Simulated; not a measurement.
# ZrPbO3 (Pm-3m): relaxation of cell and atoms with r2SCAN

Aim: the relaxation of cell and atoms of ZrPbO3 with r2SCAN.

All numbers are computed with an electronic-structure code; they aren't measurements. Logs are shortened: lines on timing, memory, paths and dates and some standing lists are left out, and cuts for length are marked.

### 1 The crystal as given

Symmetry: Pm-3m, No. 221, cubic system. Conventional cell: a = 4.209 Å, b = 4.209 Å, c = 4.209 Å, α = 90.00°, β = 90.00°, γ = 90.00°. Pb (site symmetry m-3m) is surrounded by 12 O at 2.98 Å. Zr (site symmetry m-3m) is surrounded by 6 O at 2.10 Å. O (site symmetry 4/mmm) has 2 Zr at 2.10 Å as nearest neighbours.

The cell is a database's computed one.

### 2 Relaxation of cell and atoms, r2SCAN

input.yaml

```yaml
crystal:
  lattice:
    - [4.208933, 0.0, 0.0]
    - [0.0, 4.208933, 0.0]
    - [0.0, 0.0, 4.208933]
  atoms:
    - { symbol: Pb, position: [0.5, 0.5, 0.5] }
    - { symbol: Zr, position: [0.0, 0.0, 0.0] }
    - { symbol: O, position: [0.0, 0.5, 0.0] }
    - { symbol: O, position: [0.0, 0.0, 0.5] }
    - { symbol: O, position: [0.5, 0.0, 0.0] }
hamiltonian:
  xc: r2scan
  pseudopotentials: { kind: paw }
kpoints:
  mp_grid: { grid: [6, 6, 6] }
scf:
  occupations: { method: fermi_dirac, width: 0.05 }
output:
  forces: true
  stress: true
  eigenvalues: true
relax:
  f_tol: 0.01
  max_steps: 40
  cell: { stress_tol: 0.05 }
```

Potentials or basis: built-in PAW.

The run is started by

```bash
$ dft run input.yaml --threads 2 --pin off --max-ram 5632MiB --backend cpu --events-out ev --progress --plain --runs-dir out
```

Standard output:

```text
Warning: RAYON_NUM_THREADS=2 ignored (pool sized by the plan → 2); use --threads N
Engine: dft, aarch64-unknown-linux-gnu
Pseudopotentials: kind: paw
Pseudopotential: Pb, paw, valence charge 14, recommended cutoff 500 eV (meta_gga), Pb.paw
Pseudopotential: Zr, paw, valence charge 12, recommended cutoff 500 eV (meta_gga), Zr.paw
Pseudopotential: O, paw, valence charge 6, recommended cutoff 500 eV (meta_gga), O.paw
Functional definition: r2SCAN
  parameter k0 = 0.174
  parameter k1 = 0.065
  parameter a1 = 4.9479
  exchange = r2scan_x(k0 = k0, k1 = k1, a1 = a1)
  correlation = r2scan_c
Crystal: 5 atoms, lattice volume = 74.562 Å³
Basis set: ecut = 500 eV, 1863 PW (Γ), exchange–correlation on 128×128×128 points (64 copies of the dense FFT grid, shifted against one another)
Bands: 27, of which v1, the nominal top of the filled ones, is band 22 counted from 1 (21 counted from 0)
Symmetry: 48 space group operations
Space group: Pm-3m (ITA 221), of the structure as read, at distance tolerance 4.2e-5 Å
k-points: 20 of 216
Non-local potential: Pb, projectors of the file, l = 0: 2, l = 1: 2, l = 2: 2, l = 3: 2
Non-local potential: Zr, projectors of the file, l = 0: 3, l = 1: 2, l = 2: 2, l = 3: 2
Non-local potential: O, projectors of the file, l = 0: 2, l = 1: 2, l = 2: 1
PAW form: soft (Blöchl's): semilocal exchange-correlation on the pseudo side does not see the compensation charge
PAW frozen core: Pb, regenerated for the run's functional (the file was generated under x = pbe(κ = 0.804, μ = 0.2195149727645171), c = pbe(β = 0.06672455060314922))
PAW frozen core: Zr, regenerated for the run's functional (the file was generated under x = pbe(κ = 0.804, μ = 0.2195149727645171), c = pbe(β = 0.06672455060314922))
PAW frozen core: O, regenerated for the run's functional (the file was generated under x = pbe(κ = 0.804, μ = 0.2195149727645171), c = pbe(β = 0.06672455060314922))
PAW one-centre angular grid: Pb, 590 points (default); XC on 160 Gauss nodes
PAW one-centre angular grid: Zr, 590 points (default); XC on 160 Gauss nodes
PAW one-centre angular grid: O, 302 points (default); XC on 160 Gauss nodes
Initial density: superposition of atomic densities (neutral atoms: chi_scale 0, normalization atom), corrected by the library's trained network
Initial wavefunctions: pseudopotential atomic-orbital guess
Functional: x = r2scan, c = r2scan; τ floored in thin density (d = 2e-4 eV/Å³)
SCF iter   1: F=—  HF=-17827.015868 eV  |F-HF|=—  |Δ(HF+E_count)|=         —  Δρ=1.21e-2  dr2=1.32e-1  dr2_τ=2.07e-1  ethr=1.77e-3  ⟨swp⟩=6.3  Hψ=2353  notcnv=0
preconditioner: auto → Resta (q_TF=auto, 2.499 Å⁻¹)  ε∞=3.8  [insulator: Δε(μ)=2.932 eV  Ē_g=16.561 eV  σ=0.050 eV  W_gap=1.00  n_scr=18 (ndim 8)  ℏωp=27.9 eV  f_vac=0.000  D(μ)=0.00/eV (n_scr^D=0)  ε∞_Penn≈3.8]
SCF iter   2: F=—  HF=-17827.057533 eV  |F-HF|=—  |Δ(HF+E_count)|=   4.17e-2  Δρ=5.86e-3  dr2=1.04e-2  dr2_τ=5.11e-3  ethr=3.00e-4  ⟨swp⟩=2.6  Hψ=1119  notcnv=0  defer=20
SCF iter   3: F=—  HF=-17827.056815 eV  |F-HF|=—  |Δ(HF+E_count)|=   7.18e-4  Δρ=2.46e-3  dr2=3.10e-3  dr2_τ=2.46e-4  ethr=2.37e-5  ⟨swp⟩=2.8  Hψ=956  notcnv=0  defer=20
SCF iter   4: F=—  HF=-17827.056431 eV  |F-HF|=—  |Δ(HF+E_count)|=   3.84e-4  Δρ=4.61e-4  dr2=1.00e-4  dr2_τ=1.36e-5  ethr=7.06e-6  ⟨swp⟩=2.6  Hψ=923  notcnv=0  defer=20
SCF iter   5: F=—  HF=-17827.056458 eV  |F-HF|=—  |Δ(HF+E_count)|=   2.65e-5  Δρ=9.50e-5  dr2=6.86e-6  dr2_τ=6.71e-7  ethr=2.27e-7  ⟨swp⟩=2.5  Hψ=987  notcnv=0  defer=20
SCF iter   6: F=—  HF=-17827.056460 eV  |F-HF|=—  |Δ(HF+E_count)|=   1.71e-6  Δρ=2.30e-5  dr2=3.87e-7  dr2_τ=4.92e-8  ethr=1.56e-8  ⟨swp⟩=2.0  Hψ=856  notcnv=0  defer=20
SCF iter   7: F=-17827.056460 eV  HF=-17827.056460 eV  |F-HF|=2.99e-8  |Δ(HF+E_count)|=   1.95e-8  Δρ=8.20e-6  dr2=5.28e-8  dr2_τ=2.02e-9  ethr=2.27e-10  ⟨swp⟩=9.2  Hψ=2237  notcnv=0
SCF 1 converged in 7 iterations: F = -17827.056460 eV  dr2 = 5.28e-8
relax step   1: F+E_penalty+E_count = -17827.05645966 eV  Δ(F+E_penalty+E_count) = +0.000e0 eV  max|allowed force component| = 1.716e-28 eV/Å  Δτ_max = 0.0000 Å  P = -5.589 GPa  Ω = 74.562 Å³  (7 SCF iters, dr2 threshold 1.00e-7 eV, accepted)
Crystal: 5 atoms, lattice volume = 70.638 Å³
[... 27 lines left out ...]
SCF iter   1: F=—  HF=-17827.104296 eV  |F-HF|=—  |Δ(HF+E_count)|=         —  Δρ=1.14e-4  dr2=1.15e-5  dr2_τ=4.21e-5  ethr=2.88e-8  ⟨swp⟩=2.8  Hψ=3261  notcnv=0
preconditioner: auto → Resta (q_TF=auto, 2.513 Å⁻¹)  ε∞=3.9  [insulator: Δε(μ)=2.853 eV  Ē_g=16.623 eV  σ=0.050 eV  W_gap=1.00  n_scr=18 (ndim 8)  ℏωp=28.4 eV  f_vac=0.000  D(μ)=0.00/eV (n_scr^D=0)  ε∞_Penn≈3.9]
SCF iter   2: F=—  HF=-17827.104340 eV  |F-HF|=—  |Δ(HF+E_count)|=   4.44e-5  Δρ=5.45e-5  dr2=2.97e-6  dr2_τ=1.05e-7  ethr=2.62e-8  ⟨swp⟩=2.0  Hψ=900  notcnv=0
SCF iter   3: F=-17827.104339 eV  HF=-17827.104339 eV  |F-HF|=2.13e-9  |Δ(HF+E_count)|=   8.05e-7  Δρ=1.22e-5  dr2=6.88e-8  dr2_τ=9.66e-9  ethr=2.03e-10  ⟨swp⟩=3.1  Hψ=2334  notcnv=0
SCF 4 converged in 3 iterations: F = -17827.104339 eV  dr2 = 6.88e-8
relax step   4: F+E_penalty+E_count = -17827.10433931 eV  Δ(F+E_penalty+E_count) = -8.253e-5 eV  max|allowed force component| = 2.758e-29 eV/Å  Δτ_max = 0.0000 Å  P = -0.007 GPa  Ω = 71.968 Å³  energy of the carried Pulay correction = +1.148e-3 eV  (3 SCF iters, dr2 threshold 8.92e-8 eV, accepted)
Initial wavefunctions: pseudopotential atomic-orbital guess (no wavefunctions were taken with the density)
iter 1 solved again at ethr=4.46e-8 eV; its pass at ethr=3.10e-3 eV (dr2=1.96e-5 eV) is discarded
SCF iter   1: F=—  HF=-17827.103248 eV  |F-HF|=—  |Δ(HF+E_count)|=         —  Δρ=9.78e-5  dr2=7.01e-7  dr2_τ=3.95e-6  ethr=4.46e-8  ⟨swp⟩=3.5  Hψ=3974  notcnv=0
preconditioner: auto → Resta (q_TF=auto, 2.513 Å⁻¹)  ε∞=3.9  [insulator: Δε(μ)=2.851 eV  Ē_g=16.622 eV  σ=0.050 eV  W_gap=1.00  n_scr=18 (ndim 8)  ℏωp=28.4 eV  f_vac=0.000  D(μ)=0.00/eV (n_scr^D=0)  ε∞_Penn≈3.9]
SCF iter   2: F=—  HF=-17827.103247 eV  |F-HF|=—  |Δ(HF+E_count)|=   7.09e-7  Δρ=5.12e-5  dr2=2.05e-7  dr2_τ=2.53e-7  ethr=1.59e-9  ⟨swp⟩=2.5  Hψ=894  notcnv=0
SCF iter   3: F=—  HF=-17827.103247 eV  |F-HF|=—  |Δ(HF+E_count)|=   3.24e-7  Δρ=5.95e-6  dr2=2.09e-8  dr2_τ=3.59e-9  ethr=4.66e-10  ⟨swp⟩=2.1  Hψ=928  notcnv=0
SCF iter   4: F=—  HF=-17827.103247 eV  |F-HF|=—  |Δ(HF+E_count)|=   4.30e-9  Δρ=1.24e-6  dr2=8.68e-10  dr2_τ=1.41e-10  ethr=4.74e-11  ⟨swp⟩=2.0  Hψ=713  notcnv=0
SCF iter   5: F=—  HF=-17827.103247 eV  |F-HF|=—  |Δ(HF+E_count)|=  2.11e-10  Δρ=3.39e-7  dr2=5.79e-11  dr2_τ=1.18e-11  ethr=1.97e-12  ⟨swp⟩=2.0  Hψ=973  notcnv=0
SCF iter   6: F=-17827.103247 eV  HF=-17827.103247 eV  |F-HF|=7.28e-12  |Δ(HF+E_count)|=  7.28e-12  Δρ=1.40e-7  dr2=1.00e-11  dr2_τ=1.08e-12  ethr=1.00e-12  ⟨swp⟩=4.1  Hψ=1617  notcnv=0
SCF 5 converged in 6 iterations: F = -17827.103247 eV  dr2 = 1.00e-11
relax step   5: F+E_penalty+E_count = -17827.10324734 eV  Δ(F+E_penalty+E_count) = +1.092e-3 eV  max|allowed force component| = 3.445e-29 eV/Å  Δτ_max = 0.0000 Å  P = +0.001 GPa  Ω = 71.968 Å³  stress off target by 7.19e-4 GPa  SCF on the basis re-selected at this cell (its energy is not comparable with the rows above)  (6 SCF iters)
basis re-selected at this cell: Δ(F+E_penalty+E_count) = +1.092e-3 eV, ΔP = +0.007 GPa vs the last step (what re-selecting the basis moved, of the pressure what is left beyond the Pulay correction that the steps carried, after the strain that the cell walked since its last selection, with what the two solves' SCF thresholds leave and, on support functions, any second-order correction that the steps lacked; it is no measure of the basis error at this ecutwfc). This SCF's stress stands 7.19e-4 GPa from its target on what of the cell is left free (relax.cell.stress_tol is 5.00e-2 GPa) and its largest allowed force component is 3.44e-29 eV/Å (relax.f_tol is 1.00e-2 eV/Å): within both
SCF converged after 6 iterations
Free energy (F): -17827.103247 eV
Harris-Foulkes:  -17827.103247 eV  (|F-HF|=7.28e-12)
Internal energy: -17827.103247 eV  (E = F + TS)
E sigma→0 (E₀):  -17827.103247 eV
Fermi energy:    10.747780 eV
--- Per-component energies (eV) ---
  E_band       = -157.024233
  E_kinetic    = 1149.302728
  E_local      = -2513.450313  (includes V_loc(G=0)·N_el)
  E_nonlocal   = 567.438732
  E_hartree    = 899.326115
  E_xc         = -587.976280
  E_vxc        = -677.878445  (∫ρ·V_xc dr)
  E_paw        = -13878.170095  (= ΣΔE_a)
  E_vpaw       = -524.526418  (= ΣTr[D̂ρ^β])
  E_aug_tail   = 0.002862  (compensation charges beyond the density's cutoff)
  E_vtau       = 43.434371  (kinetic-family band-sum trace: ∫τ·v_τ [+ j·A + Jᵃ·Aᵃ] dr)
  E_ewald      = -3464.281935
  E_core_change = 0.704938  (= ΣΔE_core)
  E_smearing   = -0.000000  (= −TS)
  E_closure    = -0.000000  (closes the sum)
  Σ components = -17827.103247   (vs F -17827.103247, Δ=0.00e0)
--- Forces (eV/Å), atoms counted from 1 ---
  atom   1  Pb     0.00000000    -0.00000000    -0.00000000
  atom   2  Zr    -0.00000000     0.00000000     0.00000000
  atom   3  O     -0.00000000     0.00000000     0.00000000
  atom   4  O     -0.00000000     0.00000000    -0.00000000
  atom   5  O      0.00000000     0.00000000     0.00000000
  max |Σ_I F_I| component: 3.81e-29 eV/Å
--- Stress (GPa, compression-positive) ---
        0.000719      -0.000000       0.000000
       -0.000000       0.000719      -0.000000
        0.000000      -0.000000       0.000719
  P = ⅓ Tr σ = 0.0007 GPa (0.007 kbar)
--- Band table (eV; the first three rows and the last of 20) ---
  k-point 0: bands = ["-39.1496", "-16.6086", "-16.6086", "-16.6086", "-8.4540", "-8.0435", "-8.0435", "-7.0391", "-7.0391", "-7.0391", "-6.9497", "-6.9497", "3.0805", "6.7694", "6.7694", "6.7694", "8.2466", "8.2466", "8.2466", "8.8308", "8.8308", "8.8308", "13.5278", "13.5278", "13.5278", "16.2284", "16.2284"]
  k-point 1: bands = ["-39.1486", "-16.6926", "-16.6069", "-16.6069", "-8.3525", "-8.0144", "-7.8578", "-7.0437", "-7.0437", "-7.0387", "-6.9812", "-6.9283", "2.8414", "6.7995", "6.7995", "6.8953", "8.0788", "8.0788", "8.1870", "8.2669", "8.7915", "8.7915", "13.5390", "14.0193", "14.0193", "14.9269", "16.0906"]
  k-point 2: bands = ["-39.1466", "-16.8514", "-16.6034", "-16.6034", "-8.2435", "-7.9501", "-7.4233", "-7.0528", "-7.0528", "-7.0504", "-7.0378", "-6.8257", "2.4473", "5.9925", "6.8245", "6.8245", "7.8021", "7.8021", "8.0724", "8.6418", "8.7833", "8.7833", "13.0878", "13.5618", "14.7506", "14.7506", "16.0848"]
  k-point 19: bands = ["-39.1377", "-16.9085", "-16.9085", "-16.9085", "-7.3873", "-7.3873", "-7.3873", "-7.0144", "-7.0144", "-6.4772", "-6.4772", "-6.4772", "3.3672", "4.7843", "4.7843", "4.7843", "5.3045", "5.3045", "5.7580", "9.2546", "9.2546", "9.2546", "15.4294", "15.4294", "15.4294", "17.0258", "17.0258"]
--- Relaxed structure (4 steps of the walk, 4 accepted, 1 SCFs on fresh bases) ---
  F+E_penalty+E_count = -17827.10324734 eV   max|allowed force component| = 3.445e-29 eV/Å   (the final SCF, on the basis selected at the relaxed cell)
  cell:  # Å, volume = 71.9680 Å³
    - [4.159550292782779, -5.802867045979249e-34, -6.419766481290786e-34]
    - [-9.65472693475372e-34, 4.159550292782779, -3.209883240645393e-35]
    - [-3.851859888774472e-34, 0.0, 4.159550292782779]
  atoms:
    - { symbol: Pb, position: [0.5, 0.5, 0.5] }
    - { symbol: Zr, position: [-8.338532085509614e-47, 1.7159306863445417e-36, 8.579653431010019e-37] }
    - { symbol: O, position: [-3.370890852368277e-46, 0.5, 1.8112601689152113e-36] }
    - { symbol: O, position: [-3.3720668688407177e-46, 1.7159306864052328e-36, 0.5] }
    - { symbol: O, position: [0.5, 1.7159306864381653e-36, 1.8112601689290662e-36] }
```

It took 14 s on 2 threads of Arm Neoverse V2, shared host; peak memory 0.52 GiB.

What came out:

```
Free energy                            : -17827.1032 eV
Relaxed volume                         : 14.39 Å³/atom
Relaxed cell                           : a = 4.160 Å, b = 4.160 Å, c = 4.160 Å, α = 90.00°, β = 90.00°, γ = 90.00°
Space group after relaxing (to 0.05 Å) : Pm-3m (No. 221)
Energy gained by relaxing              : 9.4 meV/atom
Ionic steps                            : 5
Pressure after relaxing                : 0.0 GPa
Band gap on the k mesh                 : 2.85 eV, indirect (least direct gap 2.88 eV)
```

The path:
```
step  energy change (eV)  largest force (eV/Å)  volume (Å³)
   1              0.0000                0.0000        74.56
   2             -0.0350                0.0000        70.64
   3             -0.0478                0.0000        72.05
   4             -0.0479                0.0000        71.97
   5             -0.0468                0.0000        71.97
```

Final structure:
```
CELL_PARAMETERS angstrom
4.15955 0.00000 0.00000
0.00000 4.15955 0.00000
0.00000 0.00000 4.15955
ATOMIC_POSITIONS crystal
Pb 0.50000 0.50000 0.50000
Zr 0.00000 0.00000 0.00000
O 0.00000 0.50000 0.00000
O 0.00000 0.00000 0.50000
O 0.50000 0.00000 0.00000
```

Caveat: the plane-wave basis is chosen anew once the cell has moved, so the energies of steps on either side of that aren't comparable; spin-orbit coupling is left out, which as a rule narrows the gap of such compounds by several tenths of an eV; the PAW data sets come from PBE, with cores solved anew for the run's functional, which leaves a small shift of forces and pressure.
